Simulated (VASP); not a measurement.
# TiH2 (I4/mmm) in VASP: a series of runs, part 2 of 2

VASP 6.6.1. The steps go on from the part before.

## (3) Relaxation of cell and atoms, PBE

This run uses another cell than the first one, of 7.19 Å³/atom, 0.992 times its volume.

INCAR reads:

```
ALGO     = Normal         # electronic algorithm
EDIFF    = 1E-7           # SCF threshold, eV
EDIFFG   = -0.005         # ionic threshold
ENCUT    = 520            # plane-wave cutoff, eV
GGA      = PE             # functional
IBRION   = 2              # ionic algorithm
ISIF     = 3              # what is computed and relaxed
ISMEAR   = 0              # smearing method
LASPH    = True           # aspherical terms in the spheres
LCHARG   = False          # write CHGCAR
LREAL    = False          # projectors in reciprocal space
LWAVE    = False          # write WAVECAR
NELM     = 120            # most SCF steps
NSW      = 60             # ionic steps
POTIM    = 0.3            # step
PREC     = Accurate       # precision mode
SIGMA    = 0.1            # smearing width, eV
```

KPOINTS reads:

```
k-points
0
Gamma
  12 12 12
```

POSCAR reads:

```
TiH2                                    
1.0
   -1.5951822604      1.5951822604      2.1196527644
    1.5951822604     -1.5951822604      2.1196527644
    1.5951822604      1.5951822604     -2.1196527644
  Ti              H             
     1     2
Direct
     0.0000000000000000    0.0000000000000000    0.0000000000000000
     0.7500000000000000    0.2500000000000000    0.5000000000000000
     0.2500000000000000    0.7500000000000000    0.5000000000000000
```

Potentials or basis: VASP PAW PBE potentials, release 64 (Ti_sv, H).

Command:

```sh
cat potpaw_PBE.64/Ti_sv/POTCAR potpaw_PBE.64/H/POTCAR > POTCAR
mpirun -np 1 vasp_std > vasp.out
```

OUTCAR:

```text
EDIFF = 1E-7
   EDIFFG = -0.005
   ENCUT = 520
   GGA = PE
   IBRION = 2
   ISIF = 3
   ISMEAR = 0
   LASPH = True
   LREAL = False
   NELM = 120
   NSW = 60
   POTIM = 0.3
   PREC = Accurate

 ion  position               nearest neighbor table
   1  0.000  0.000  0.000-
   2  0.750  0.250  0.500-
   3  0.250  0.750  0.500-

  LATTYP: Found a body centered tetragonal cell.
 ALAT       =     3.1903645208
 C/A-ratio  =     1.3287840625

  Lattice vectors:

 A1 = (  -1.5951822604,   1.5951822604,   2.1196527644)
 A2 = (   1.5951822604,  -1.5951822604,   2.1196527644)
 A3 = (   1.5951822604,   1.5951822604,  -2.1196527644)

Analysis of symmetry for initial positions (statically):
=====================================================================
 Subroutine PRICEL returns:
 Original cell was already a primitive cell.

 Routine SETGRP: Setting up the symmetry group for a
 body centered tetragonal supercell.

 Subroutine GETGRP returns: Found 16 space group operations
 (whereof 16 operations were pure point group operations)
 out of a pool of 16 trial point group operations.

The static configuration has the point symmetry D_4h.

Analysis of symmetry for dynamics (positions and initial velocities):
=====================================================================
 Subroutine PRICEL returns:
 Original cell was already a primitive cell.

 Routine SETGRP: Setting up the symmetry group for a
 body centered tetragonal supercell.

 Subroutine GETGRP returns: Found 16 space group operations
 (whereof 16 operations were pure point group operations)
 out of a pool of 16 trial point group operations.

The dynamic configuration has the point symmetry D_4h.

 Subroutine INISYM returns: Found 16 space group operations
 (whereof 16 operations are pure point group operations),
 and found     1 'primitive' translations

[... 135 lines left out ...]
--------------------------------------- Ionic step        1  -------------------------------------------

 number of electron      13.9999998 magnetization

 Free energy of the ion-electron system (eV)
  ---------------------------------------------------
  ext. energy  EPLUGINS =         0.00000000
  ---------------------------------------------------
  free energy    TOTEN  =       -16.08238723 eV

  energy without entropy =      -16.07650826  energy(sigma->0) =      -16.07944775

------------------------ aborting loop because EDIFF is reached ----------------------------------------

  FORCE on cell =-STRESS in cart. coord.  units (eV):
  Direction    XX          YY          ZZ          XY          YZ          ZX
  --------------------------------------------------------------------------------------
  -------------------------------------------------------------------------------------
  Total        0.0175762      0.0175762     -0.0237368      0.0000000      0.0000000      0.0000000
  in kB        1.3052361      1.3052361     -1.7627340      0.0000000      0.0000000      0.0000000
  external PRESSURE =       0.2825794 kB  Pullay stress =       0.0000000 kB
[... 172 lines left out ...]
--------------------------------------- Ionic step        6  -------------------------------------------

 number of electron      13.9999997 magnetization

 Free energy of the ion-electron system (eV)
  ---------------------------------------------------
  ext. energy  EPLUGINS =         0.00000000
  ---------------------------------------------------
  free energy    TOTEN  =       -16.08247426 eV

  energy without entropy =      -16.07683106  energy(sigma->0) =      -16.07965266

 E-fermi :   7.8120     XC(G=0): -11.5730

 val. band max:        7.8089048485   @ k =  -0.0833   0.1667   0.0833
 cond. band min:       7.8125771707   @ k =  -0.0833  -0.4167   0.0833
 fundamental gap:      0.0036723222
 Fermi energy:         7.8119960392

 k-point     1 :       0.0000    0.0000    0.0000
  band No.  band energies     occupation
      1     -49.4418      2.00000
      2     -25.5216      2.00000
      3     -25.5216      2.00000
      4     -25.4992      2.00000
      5      -2.7482      2.00000
      6       7.4500      2.00000
      7       7.4500      2.00000
      8       7.7922      1.22041
      9       8.3552      0.00000
     10       9.0391      0.00000
     11       9.5250      0.00000
[... 309 lines left out ...]
 k-point    24 :      -0.4167    0.1667    0.0000
  band No.  band energies     occupation
      1     -49.3876      2.00000
      2     -25.8309      2.00000
      3     -25.6121      2.00000
      4     -25.5699      2.00000
      5       0.1988      2.00000
      6       2.8900      2.00000
      7       6.9903      2.00000
      8       8.3279      0.00000
      9       9.6231      0.00000
     10      10.0477      0.00000
     11      13.2156      0.00000

 [... further k-points ...]

------------------------ aborting loop because EDIFF is reached ----------------------------------------

  FORCE on cell =-STRESS in cart. coord.  units (eV):
  Direction    XX          YY          ZZ          XY          YZ          ZX
  --------------------------------------------------------------------------------------
  -------------------------------------------------------------------------------------
  Total        0.0056809      0.0056809      0.0027743      0.0000000     -0.0000000     -0.0000000
  in kB        0.4220711      0.4220711      0.2061254      0.0000000     -0.0000000     -0.0000000
  external PRESSURE =       0.3500892 kB  Pullay stress =       0.0000000 kB
[... 18 lines left out ...]
  FREE ENERGIE OF THE ION-ELECTRON SYSTEM (eV)
  ---------------------------------------------------
  free  energy   TOTEN  =       -16.0824742649 eV

  energy  without entropy=      -16.0768310618  energy(sigma->0) =      -16.07965266

 reached required accuracy - stopping structural energy minimisation
```

OSZICAR:

```text
N       E                     dE             d eps       ncg     rms          rms(c)
DAV:   1     0.926048718059E+02    0.92605E+02   -0.76282E+03  3586   0.148E+03
DAV:   2    -0.131748771431E+02   -0.10578E+03   -0.10328E+03  3673   0.345E+02
DAV:   3    -0.184361082859E+02   -0.52612E+01   -0.51636E+01  5177   0.814E+01
[... 48 lines left out ...]
DAV:   4    -0.160824712396E+02   -0.30482E-05   -0.19901E-05  5119   0.558E-02    0.603E-03
DAV:   5    -0.160824734351E+02   -0.21955E-05   -0.78093E-06  4340   0.267E-02    0.586E-03
DAV:   6    -0.160824741087E+02   -0.67360E-06   -0.71937E-07  4923   0.116E-02    0.214E-03
DAV:   7    -0.160824742575E+02   -0.14879E-06   -0.10436E-07  2643   0.452E-03    0.377E-04
DAV:   8    -0.160824742649E+02   -0.74465E-08   -0.15038E-08  1829   0.147E-03
   6 F= -.16082474E+02 E0= -.16079653E+02  d E =-.249202E-04
```

CONTCAR:

```text
TiH2
   1.00000000000000
    -1.5981027045151779    1.5981027045151779    2.1109134537393883
     1.5981027045151779   -1.5981027045151779    2.1109134537393883
     1.5981027045151779    1.5981027045151779   -2.1109134537393883
  Ti              H
     1     2
Direct
     1.0000000000000000    0.0000000000000000    1.0000000000000000
     0.7500000000000000    0.2500000000000000    0.5000000000000000
     0.2500000000000000    0.7500000000000000    0.5000000000000000

  0.00000000E+00  0.00000000E+00  0.00000000E+00
  0.00000000E+00  0.00000000E+00  0.00000000E+00
  0.00000000E+00  0.00000000E+00  0.00000000E+00
```

It took 42 s on 1 thread of Intel Xeon 6975P-C (Granite Rapids), shared host; peak memory 0.17 GiB.

Results:

```
Free energy                            : -16.0825 eV
Relaxed volume                         : 7.19 Å³/atom
Relaxed cell                           : a = 3.093 Å, b = 3.093 Å, c = 3.093 Å, α = 117.77°, β = 117.77°, γ = 93.91°
Space group after relaxing (to 0.05 Å) : I4/mmm (No. 139)
Energy gained by relaxing              : 0.0 meV/atom
Ionic steps                            : 6
Pressure after relaxing                : 0.0 GPa
Band gap on the k mesh                 : none (metal or under the smearing width)
```

Final structure:
```xyz
3
Lattice="-1.5981 1.5981 2.1109 1.5981 -1.5981 2.1109 1.5981 1.5981 -2.1109" Properties=species:S:1:pos:R:3 pbc="T T T"
Ti    0.0000    3.1962    0.0000
H     0.0000    1.5981    1.0555
H     1.5981    0.0000    1.0555
```

Levels at points of the mesh, in eV from the Fermi level:
| k point | band 3 | band 4 | band 5 | band 6 | band 7 | band 8 | band 9 | band 10 | band 11 |
| --- | --- | --- | --- | --- | --- | --- | --- | --- | --- |
| (0.00, 0.00, 0.00) | -33.33 | -33.31 | -10.56 | -0.36 | -0.36 | -0.02 | 0.54 | 1.23 | 1.71 |
| (0.50, 0.00, 0.00) | -33.40 | -33.35 | -7.32 | -5.18 | -0.41 | 0.12 | 2.17 | 2.40 | 4.80 |
| (0.50, 0.50, 0.00) | -33.45 | -33.43 | -5.74 | -5.54 | -3.04 | 2.22 | 2.36 | 2.58 | 6.81 |
| (0.50, 0.50, 0.50) | -33.49 | -33.49 | -6.35 | -4.61 | -2.94 | 2.37 | 2.43 | 2.43 | 7.05 |
